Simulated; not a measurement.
**Calculated ⁸⁷Sr NMR of the central transition for SrZrS3**

Cell: a computed structure from the Materials Project (it need not be an observed phase), taken as it stands.

Space group Pnma (No. 62); a = 7.1588, b = 9.8048, c = 6.7619 Å.

| site | Wyckoff | site symmetry | x | y | z |
| --- | --- | --- | --- | --- | --- |
| Sr | 4c | .m. | 0.0800 | 0.2500 | 0.4750 |
| Zr | 4a | -1 | 0.0000 | 0.0000 | 0.0000 |
| S9 | 4c | .m. | 0.5198 | 0.7500 | 0.4019 |
| S13 | 8d | 1 | 0.3031 | 0.0503 | 0.1923 |

One atom of each set is listed.

Method: Kohn–Sham DFT, PBE, plane waves and PAW, scalar-relativistic, 420 eV cutoff, Γ-centred 4×3×4 k-points, Fermi–Dirac smearing 0.02 eV.

⁸⁷Sr has I = 9/2 and Q = 305.0 mb (Pyykkö 2018); at 18.8 T its Larmor frequency is ν₀ = 34.8 MHz. Only the quadrupole interaction is simulated: positions count from each site's isotropic chemical shift, and J coupling is left out, as are shift anisotropy and dipolar coupling, which fast spinning averages.

(1) Simulate the second-order pattern (fast magic-angle spinning, Gaussian broadening 1 kHz) of site Sr (8 S at 2.97–3.40 Å).

Answers

(1) The calculation gives C_Q = -21.8 MHz and η = 0.05, so ν_Q = 0.907 MHz and the centre of gravity lies at -544 ppm (-18.9 kHz).

(offset (kHz), height): (-49.25, 0), (-47.77, 1), (-46.30, 5), (-44.83, 5), (-43.35, 5), (-41.88, 5), (-40.40, 5), (-38.93, 6), (-37.46, 6), (-35.98, 6), (-34.51, 6), (-33.03, 6), (-31.56, 7), (-30.08, 47), (-28.61, 83), (-27.14, 54), (-25.66, 45), (-24.19, 40), (-22.71, 38), (-21.24, 37), (-19.77, 36), (-18.29, 37), (-16.82, 37), (-15.34, 39), (-13.87, 41), (-12.40, 45), (-10.92, 51), (-9.45, 63), (-7.97, 100), (-6.50, 74), (-5.02, 3), (-3.55, 0)

Without spin–orbit coupling (the program notes it for Sr) the gradients can shift by some per cent, and by up to a factor of two, as the program warns.

Timing: the run behind this (20 atoms in its input) took 88 s of wall time on one thread of Arm Neoverse V2. The command was `dft run input.yaml --threads 1 --pin off --max-ram 2560MiB --backend cpu --events-out ev --progress --plain --runs-dir out`. The host was shared, and the program was a development build.
